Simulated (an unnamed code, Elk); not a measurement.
Bands of NaBi

```
CELL_PARAMETERS angstrom
3.40520 0.00000 0.00000
0.00000 3.40520 0.00000
0.00000 0.00000 4.86714
ATOMIC_POSITIONS crystal
Na 0.50000 0.50000 0.50000
Bi 0.00000 0.00000 0.00000
```

Atom numbers follow the list: Na1, Bi2.

The cell is the one relaxed in the Materials Project (mp-22924), not relaxed further here; entries there can be hypothetical.

Spin–orbit coupling is left out, though it moves levels of the heavy atoms by tenths of an eV or more.

Theory: DFT, PBE, all-electron APW+lo, Dirac cores, scalar-relativistic bands (Elk 11.2.3 with local patches).

Numerical set-up: a Γ-centred 10×10×7 k mesh, Fermi–Dirac smearing of 0.0816 eV, R·Kmax = 8 on the mean sphere radius, lmax = 10, no spin polarisation; Elk's stock basis has no local orbital for empty d or f shells, so empty levels can lie too high; the unnamed code's LAPW agrees with Elk's plain run of this crystal in finding no gap (where the two part, Elk's levels and gaps are left out).

Points in fractions of the reciprocal vectors of this cell: Γ (0, 0, 0), X (0, 0.5, 0), M (0.5, 0.5, 0), Z (0, 0, 0.5), R (0, 0.5, 0.5), A (0.5, 0.5, 0.5). The path joins them by straight lines in the order Γ–X–M–Γ–Z–R–A–Z–X; legs that retrace an earlier one aren't tabulated. Energies are in eV from the Fermi level.

(1) Metal or insulator at this level of theory?

(2) Tabulate bands 9 to 15, counted from the lowest band of the run, along the path.

Results:

(1) No gap opens: metallic or semimetallic.

(2) 
| k (1/Å) | point | band 9 | band 10 | band 11 | band 12 | band 13 | band 14 | band 15 |
| --- | --- | --- | --- | --- | --- | --- | --- | --- |
| 0.00 | Γ | -22.23 | -11.79 | -1.87 | 0.55 | 3.11 | 3.11 | 6.38 |
| 0.14 |  | -22.23 | -11.72 | -1.80 | 0.58 | 2.26 | 3.18 | 6.67 |
| 0.28 |  | -22.23 | -11.54 | -1.60 | 0.24 | 1.24 | 3.38 | 6.88 |
| 0.43 |  | -22.23 | -11.24 | -1.28 | -1.11 | 1.40 | 3.70 | 7.10 |
| 0.57 |  | -22.22 | -10.87 | -2.45 | -0.89 | 1.87 | 4.08 | 6.26 |
| 0.71 |  | -22.20 | -10.50 | -3.50 | -0.49 | 2.46 | 4.44 | 5.31 |
| 0.85 |  | -22.18 | -10.25 | -4.09 | -0.22 | 3.03 | 4.68 | 4.77 |
| 0.92 | X | -22.18 | -10.21 | -4.17 | -0.18 | 3.14 | 4.70 | 4.71 |
| 1.00 |  | -22.18 | -10.20 | -4.15 | -0.16 | 3.14 | 4.48 | 4.71 |
| 1.15 |  | -22.18 | -10.05 | -3.98 | 0.02 | 2.69 | 3.64 | 4.85 |
| 1.31 |  | -22.18 | -9.78 | -3.67 | 0.35 | 1.14 | 3.80 | 5.13 |
| 1.46 |  | -22.18 | -9.41 | -3.24 | -0.40 | 0.80 | 4.23 | 4.38 |
| 1.61 |  | -22.18 | -9.02 | -2.78 | -1.62 | 1.28 | 3.29 | 4.84 |
| 1.77 |  | -22.18 | -8.75 | -2.46 | -2.32 | 1.62 | 2.65 | 5.56 |
| 1.85 | M | -22.18 | -8.71 | -2.41 | -2.41 | 1.67 | 2.56 | 5.79 |
| 1.92 |  | -22.18 | -8.75 | -2.39 | -2.38 | 1.62 | 2.65 | 5.55 |
| 2.08 |  | -22.18 | -9.05 | -2.24 | -2.17 | 1.25 | 3.32 | 4.66 |
| 2.23 |  | -22.19 | -9.54 | -1.92 | -1.74 | 0.66 | 3.74 | 4.56 |
| 2.38 |  | -22.21 | -10.11 | -1.42 | -1.13 | -0.01 | 2.91 | 6.19 |
| 2.54 |  | -22.23 | -10.66 | -0.75 | -0.63 | -0.33 | 2.22 | 7.70 |
| 2.69 |  | -22.24 | -11.14 | -1.16 | 0.02 | 0.61 | 1.75 | 8.55 |
| 2.84 |  | -22.23 | -11.49 | -1.55 | 0.57 | 1.65 | 1.81 | 8.54 |
| 3.00 |  | -22.23 | -11.71 | -1.79 | 0.59 | 2.58 | 2.62 | 7.14 |
| 3.15 | Γ | -22.23 | -11.79 | -1.87 | 0.55 | 3.11 | 3.11 | 6.38 |
| 3.29 |  | -22.23 | -11.77 | -2.34 | 1.23 | 3.13 | 3.13 | 6.43 |
| 3.44 |  | -22.23 | -11.71 | -3.11 | 2.62 | 3.18 | 3.18 | 6.56 |
| 3.58 |  | -22.23 | -11.65 | -3.72 | 3.24 | 3.24 | 4.24 | 6.71 |
| 3.72 |  | -22.23 | -11.61 | -4.05 | 3.28 | 3.28 | 5.84 | 6.73 |
| 3.80 | Z | -22.23 | -11.60 | -4.09 | 3.28 | 3.28 | 6.31 | 6.58 |
| 3.87 |  | -22.23 | -11.59 | -4.07 | 3.02 | 3.30 | 6.47 | 6.59 |
| 4.01 |  | -22.23 | -11.46 | -3.92 | 1.64 | 3.45 | 6.47 | 6.99 |
| 4.15 |  | -22.23 | -11.23 | -3.61 | 0.05 | 3.72 | 5.25 | 7.19 |
| 4.29 |  | -22.22 | -10.90 | -3.18 | -1.43 | 3.89 | 4.09 | 7.57 |
| 4.43 |  | -22.21 | -10.54 | -2.67 | -2.65 | 2.70 | 4.50 | 8.02 |
| 4.58 |  | -22.19 | -10.23 | -3.49 | -2.18 | 1.80 | 4.83 | 8.42 |
| 4.72 | R | -22.18 | -10.10 | -3.79 | -1.95 | 1.44 | 4.96 | 8.59 |
| 4.86 |  | -22.18 | -10.04 | -3.73 | -1.88 | 1.51 | 4.15 | 8.47 |
| 5.00 |  | -22.18 | -9.86 | -3.53 | -1.67 | 1.73 | 2.59 | 7.32 |
| 5.14 |  | -22.18 | -9.57 | -3.22 | -1.34 | 1.00 | 2.09 | 5.92 |
| 5.29 |  | -22.17 | -9.22 | -2.84 | -0.91 | -0.41 | 2.56 | 4.71 |
| 5.43 |  | -22.17 | -8.86 | -2.47 | -1.50 | -0.45 | 3.11 | 3.79 |
| 5.57 |  | -22.17 | -8.62 | -2.22 | -2.11 | -0.12 | 3.27 | 3.59 |
| 5.64 | A | -22.17 | -8.59 | -2.19 | -2.19 | -0.07 | 3.20 | 3.67 |
| 5.72 |  | -22.17 | -8.63 | -2.16 | -2.16 | -0.13 | 3.28 | 3.65 |
| 5.87 |  | -22.18 | -8.92 | -1.96 | -1.94 | -0.56 | 3.64 | 3.83 |
| 6.02 |  | -22.19 | -9.41 | -1.58 | -1.51 | -1.25 | 3.87 | 4.12 |
| 6.18 |  | -22.21 | -9.97 | -2.00 | -1.02 | -0.87 | 4.36 | 4.56 |
| 6.33 |  | -22.23 | -10.51 | -2.70 | -0.30 | -0.07 | 5.06 | 5.15 |
| 6.48 |  | -22.24 | -10.97 | -3.29 | 0.60 | 0.89 | 5.89 | 5.90 |
| 6.64 |  | -22.23 | -11.32 | -3.73 | 1.63 | 1.91 | 6.56 | 6.78 |
| 6.79 |  | -22.23 | -11.53 | -4.00 | 2.69 | 2.85 | 6.62 | 6.99 |
| 6.95 | Z | -22.23 | -11.60 | -4.09 | 3.28 | 3.28 | 6.31 | 6.58 |
| 7.10 |  | -22.23 | -11.56 | -3.97 | 2.58 | 3.33 | 5.84 | 7.00 |
| 7.25 |  | -22.23 | -11.45 | -3.62 | 1.21 | 3.47 | 5.03 | 6.73 |
| 7.40 |  | -22.23 | -11.26 | -3.07 | -0.22 | 3.68 | 4.25 | 5.85 |
| 7.55 |  | -22.22 | -11.01 | -2.37 | -1.54 | 3.60 | 3.96 | 5.14 |
| 7.70 |  | -22.21 | -10.71 | -2.77 | -1.48 | 3.16 | 4.26 | 4.63 |
| 7.85 |  | -22.19 | -10.42 | -3.63 | -0.72 | 3.00 | 4.35 | 4.52 |
| 8.00 |  | -22.18 | -10.24 | -4.11 | -0.24 | 3.11 | 4.44 | 4.69 |
| 8.07 | X | -22.18 | -10.21 | -4.17 | -0.18 | 3.14 | 4.70 | 4.71 |

Wall times with 2 atoms in the input: unnamed code, 25 s on one thread (processor not recorded). Time covers all that its run computed. The unnamed code was a development build.
